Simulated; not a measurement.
Crystal: BaO2.

```xyz
3
Lattice="-1.9008 1.9008 3.3893 1.9008 -1.9008 3.3893 1.9008 1.9008 -3.3893" Properties=species:S:1:pos:R:3 pbc="T T T"
Ba    0.0000    0.0000    0.0000
O     0.0000    0.0000    4.1302
O     0.0000    0.0000    2.6484
```

- Program: an electronic-structure code
- Task: relaxation of cell and atoms
- Functional: revPBE
- Potentials or basis: built-in PAW
- Cutoff: 420 eV (not typed: the program's choice for these potentials)
- k mesh: 10 × 10 × 10
- Occupations: fermi-dirac, width 0.05 eV
- Spin: no spin polarisation

At the start: volume 16.33 Å³/atom.

Q: How do energy, volume and symmetry change on relaxing?

A: It ends after 9 steps and the volume is 17.61 Å³/atom (+7.8 %); space group I4/mmm (No. 139, to 0.05 Å).

The path:
| step | energy change (eV) | largest force (eV/Å) | volume (Å³) |
| --- | --- | --- | --- |
| 1 | 0.0000 | 0.1998 | 48.98 |
| 2 | -0.0448 | 0.1422 | 51.93 |
| 3 | -0.0470 | 0.1844 | 52.26 |
| 4 | -0.0473 | 0.0614 | 52.51 |
| 5 | -0.0475 | 0.0007 | 52.50 |
| 6 | -0.0601 | 0.0076 | 52.50 |
| 7 | -0.0597 | 0.0001 | 52.78 |
| 8 | -0.0596 | 0.0003 | 52.83 |
| 9 | -0.0605 | 0.0002 | 52.83 |

Final structure:
```xyz
3
Lattice="-1.9329 1.9329 3.5349 1.9329 -1.9329 3.5349 1.9329 1.9329 -3.5349" Properties=species:S:1:pos:R:3 pbc="T T T"
Ba    0.0000    0.0000    0.0000
O     0.0000    0.0000    4.2865
O     0.0000    0.0000    2.7833
```

Caveat: the plane-wave basis is chosen anew once the cell has moved, so the energies of steps on either side of that aren't comparable; the pressure holds a Pulay correction of +0.4 GPa for the finite cutoff; the PAW data sets come from PBE, with cores solved anew for the run's functional, which leaves a small shift of forces and pressure.

A run of the revPBE cell relaxation behind this (3 atoms in its input) took 35 s of wall time on one thread of Intel Xeon at 2.3 GHz, with a peak memory of 0.42 GiB. Command: `dft run input.yaml --threads 1 --pin off --max-ram 3584MiB --backend cpu --events-out ev --progress --plain --runs-dir out`. The host was shared with other jobs. The program was a development build.
